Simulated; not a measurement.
The system is K.

```xyz
1
Lattice="0.0000 3.3919 3.3919 3.3919 0.0000 3.3919 3.3919 3.3919 0.0000" Properties=species:S:1:pos:R:3 pbc="T T T"
K     0.0000    0.0000    0.0000
```

This isn't the form of K at room conditions, which is bcc.

| Quantity | Value |
| --- | --- |
| Program | unnamed code |
| Task | single point |
| Functional | PBE |
| Potentials or basis | all-electron LAPW, scalar-relativistic |
| Cutoff | 48 eV (chosen from the basis error) |
| Basis error allowed | 0.001 eV/atom |
| k mesh | 7 × 7 × 7 |
| Occupations | fermi-dirac, width 0.05 eV |
| Spin | no spin polarisation |

On this cell: pressure -0.2 GPa; band gap on the k mesh none (metal or under the smearing width).

The same run follows on a disturbed copy (cell strained at random at fixed volume):

```
CELL_PARAMETERS angstrom
0.03724 3.46883 3.28432
3.35587 0.01206 3.30951
3.40630 3.54444 -0.03837
ATOMIC_POSITIONS crystal
K 0.99625 0.00324 0.00264
```

Question: What changes?

Answer: The energy (extrapolated to zero smearing) moves by +2.0 meV/atom; pressure -0.2 GPa; band gap on the k mesh none (metal or under the smearing width).

Stress tensor (GPa, compression positive):
```
-0.15 -0.07  0.02
-0.07 -0.28  0.06
 0.02  0.06 -0.13
```

Run times: of two timed runs behind this (PBE single point), the shorter took 1.3 s of wall time and the longer 10 s, on one thread of Arm Neoverse N1. Launch command: `dft run input.yaml --threads 1 --pin off --max-ram 3072MiB --backend cpu --events-out ev --progress --plain --runs-dir out`. The hosts were shared with other jobs. The program was a development build.
